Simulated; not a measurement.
**A vibration from a frozen displacement in Li2S**

Level of theory: DFT PBE, scalar-relativistic, plane waves, PAW. Cutoff 420 eV, Γ-centred 8×8×8 k-points, Gaussian smearing of 0.05 eV. No spin polarisation. Energies are free energies at this smearing, counted from the undisturbed cell; pressure is positive in compression.

Reference structure (as given, not relaxed at this level; it stands at 0.0 GPa):

```
Li S
1.0
     0.00000    2.85400    2.85400
     2.85400    0.00000    2.85400
     2.85400    2.85400    0.00000
Li S
2 1
Cartesian
  1.4270 1.4270 1.4270
  4.2810 4.2810 4.2810
  0.0000 0.0000 0.0000
```

Every S atom is moved by x along the Cartesian unit vector (0.000, 0.000, 1.000); the cell and all other atoms stay fixed. The cell's volume is 46.49 Å³; the moved atoms weigh 32.060 u together and the others 13.880 u. Some rows repeat others by symmetry and weren't run.

```csv
x (Å),ΔE (meV/cell),total force on the moved atoms along the move (eV/Å),pressure (GPa)
-0.1000,17.98,0.3591,0.1432
-0.0875,13.77,0.3144,0.0983
-0.0750,10.12,0.2696,0.0593
-0.0625,7.03,0.2248,0.0263
-0.0500,4.50,0.1799,-0.0008
-0.0375,2.53,0.1350,-0.0218
-0.0250,1.12,0.0900,-0.0369
-0.0125,0.28,0.0450,-0.0459
0.0000,0.00,0.0000,-0.0490
0.0125,0.28,-0.0450,-0.0459
0.0250,1.12,-0.0900,-0.0369
0.0375,2.53,-0.1350,-0.0218
0.0500,4.50,-0.1799,-0.0008
0.0625,7.03,-0.2248,0.0263
0.0750,10.12,-0.2696,0.0593
0.0875,13.77,-0.3144,0.0983
0.1000,17.98,-0.3591,0.1432
```

What frequency belongs to this motion?

The force constant is k = −dF/dx = 3.600 eV/Å², from the parabola through x = -0.0125, 0 and 0.0125. In every cell the moved atoms swing against the rest, so the mass is μ = m₁m₂/(m₁ + m₂) = 9.686 u, and ν̃ = 521.5 cm⁻¹ × √(|k|/μ) = 318 cm⁻¹. To first order in x, and within 1 %, the force on every atom lies along the move and, within each of the two groups, in proportion to the atom's mass, so this is itself a mode at the zone centre of this cell, taken without macroscopic field (the transverse frequency in a polar insulator).

How far does the harmonic law reach?

At x = -0.100 Å, kx²/2 = 18.00 meV against the computed 17.98 meV (-0.1 %): the well is still close to harmonic there.

Time and hardware: 9 of the runs behind this (PBE single point; inputs of 3 atoms) took 1.7 to 2.1 s of wall time each (median 2.1 s), on one thread of Arm Neoverse V1 or Arm Neoverse V2. Launch command: `dft run input.yaml --threads 1 --pin off --max-ram 2560MiB --backend cpu --events-out ev --progress --plain --runs-dir out`. The hosts were shared with other jobs. The program was a development build.
